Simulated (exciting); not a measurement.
A run of exciting sodium is set up as follows.

The input input.xml:

```xml
<input>
  <title>CuPd</title>
  <structure speciespath="./" tshift="false">
    <crystal scale="1">
      <basevect>2.867332471500 -4.151671604019 0.000000000000</basevect>
      <basevect>2.867332471500 4.151671604019 0.000000000000</basevect>
      <basevect>0.000000000000 0.000000000000 7.914171120207</basevect>
    </crystal>
    <species speciesfile="Pd.xml" rmt="2.3">
      <atom coord="0.500000000000 0.500000000000 0.500000000000"/>
    </species>
    <species speciesfile="Cu.xml" rmt="2">
      <atom coord="0.000000000000 0.000000000000 0.000000000000"/>
    </species>
  </structure>
  <groundstate do="fromscratch" ngridk="11 11 7" rgkmax="9" gmaxvr="14" lmaxapw="10" lmaxmat="10" lmaxvr="8" xctype="GGA_PBE_SOL" stype="Fermi Dirac" swidth="0.00183747" nempty="18" ValenceRelativity="iora*" epsengy="1e-05" epspot="1e-05" maxscl="60" tforce="true" outputlevel="normal"/>
  <properties>
    <chargedensityplot>
      <plot3d>
        <box grid="14 14 21">
          <origin coord="0 0 0"/>
          <point coord="1 0 0"/>
          <point coord="0 1 0"/>
          <point coord="0 0 1"/>
        </box>
      </plot3d>
    </chargedensityplot>
    <elfplot>
      <plot3d>
        <box grid="14 14 21">
          <origin coord="0 0 0"/>
          <point coord="1 0 0"/>
          <point coord="0 1 0"/>
          <point coord="0 0 1"/>
        </box>
      </plot3d>
    </elfplot>
    <exccplot>
      <plot3d>
        <box grid="14 14 21">
          <origin coord="0 0 0"/>
          <point coord="1 0 0"/>
          <point coord="0 1 0"/>
          <point coord="0 0 1"/>
        </box>
      </plot3d>
    </exccplot>
  </properties>
</input>
```

Potentials or basis: all-electron LAPW+lo, shipped species files, valence relativity iora*.

Command:

```sh
$ OMP_NUM_THREADS=1 exciting_smp
```

Question: Estimate the band gap on the k mesh.

Answer: None (metal or under the smearing width).

Cost: the PBEsol single point behind this (2 atoms in its input) took 13 min on one thread of Intel Xeon at 2.5 GHz (Skylake/Cascade Lake). The host was shared, so the time is rough.
